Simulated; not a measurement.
F on a (111) slab of ZrO$_{2}$ (Fm-3m (No. 225)), 9 planes, outer planes O (top) and O (bottom), 1 a cell of 44.8 Å², relaxed (it stands last):

```xyz
37
Lattice="7.1949 0.0000 0.0000 -3.5975 6.2310 0.0000 0.0000 0.0000 25.3433" Properties=species:S:1:pos:R:3 pbc="T T T"
O     1.7987    3.1155    8.0000
O     3.5975    0.0000    8.0000
O    -1.7987    3.1155    8.0000
O     0.0000    0.0000    8.0000
Zr    1.7987    1.0385    8.7343
Zr    0.0000    4.1540    8.7343
Zr    5.3962    1.0385    8.7343
Zr    3.5975    4.1540    8.7343
O     3.5975    2.0770    9.4687
O     1.7987    5.1925    9.4687
O     0.0000    2.0770    9.4687
O    -1.7987    5.1925    9.4687
O     3.5975    4.1540   10.9373
O     5.3962    1.0385   10.9373
O     0.0000    4.1540   10.9373
O     1.7987    1.0385   10.9373
Zr    3.6052    2.0725   11.6771
Zr    1.7987    5.2014   11.6771
Zr   -0.0077    2.0725   11.6771
Zr   -1.7987    5.1925   11.6300
O    -1.7987    3.0898   12.4327
O    -0.0222    0.0128   12.4327
O     1.7987    3.1155   12.3641
O     3.6197    0.0128   12.4327
O    -1.7987    5.1925   13.7615
O     0.0654    2.1147   13.8508
O     1.7987    5.1170   13.8508
O     3.5321    2.1147   13.8508
Zr   -1.7987    3.1866   14.6005
Zr    0.0616   -0.0356   14.6005
Zr    1.7987    3.1155   14.5101
Zr    3.5358   -0.0356   14.6005
O    -0.0876    4.2046   15.3824
O     1.7987    0.9373   15.3824
O     3.6851    4.2046   15.3824
O     5.3962    1.0385   15.1710
F     5.3962    1.0385   17.1655
```

Computed with DFT PBE+D3(BJ), scalar-relativistic, plane waves, PAW. Settings: cutoff 420 eV, Γ-centred mesh 3×3×1 on the computed 37-atom cell, Gaussian smearing of 0.05 eV; collinear spin. A dipole correction removes the field between periodic images along c.

It binds with 1.12 eV an atom against the clean slab and the free atom (no zero-point or thermal terms); its shortest contact is F–O 1.99 Å. Take first-order desorption with no barrier to adsorption, no reaction on the face and an assumed prefactor of 10^13 s⁻¹.

(1) How long does an atom stay at 573 K?

(2) Where does its peak lie in a desorption experiment heated at 2 K/s?

(3) Is this physisorption or chemisorption?

Answers

(1) τ = ν⁻¹·exp(E/k_BT) with k_BT = 0.0494 eV: E/k_BT = 22.7, so τ ≈ 7×10^-4 s. At about one hit a site a second (10⁻⁶ mbar) the coverage is near τ × 1 s⁻¹, so a layer needs roughly 1×10^-3 mbar.

(2) The peak obeys E/(k_B·T_p²) = (ν/β)·exp(−E/k_BT_p). Solving gives T_p ≈ 409 K (E/k_BT_p = 31.8). An error of 0.1 eV in E moves it by about 36 K, and larger molecules have larger prefactors, which lowers it.

(3) The tightest contact, F–Zr 3.35 Å, is 1.44 times the sum of covalent radii. That is longer than a single bond, but an atom with an unpaired electron can share it over such a distance, so this is a weak bond rather than plain physisorption, and semilocal functionals tend to overbind it. Leaving as a molecule, with a second adsorbate or an atom of the face, can cost less than leaving alone, which these figures don't count.

The reference crystal is the fluorite-type form of ZrO2, which isn't its usual structure.

Wall-clock times, where recorded: PBE+D3(BJ) cell relaxation (3 atoms), 1.8 s on 4 threads; PBE+D3(BJ) single point (4 runs), 2.8 s to 1.7 min each on 4 to 8 threads; PBE+D3(BJ) relaxation (3 runs, 36 to 37 atoms), 24 s to 3.9 min each on 8 threads. They ran on Intel Xeon 6975P-C (Granite Rapids) or Intel Xeon Platinum 8559C (Emerald Rapids), where recorded. Launch command of the longest: `dft run input.yaml --threads 8 --pin off --max-ram 20480MiB --backend cpu --events-out ev --progress --plain --runs-dir out`. The times give a sense of scale, and aren't a controlled comparison. Some hosts were shared, and the program was a development build.
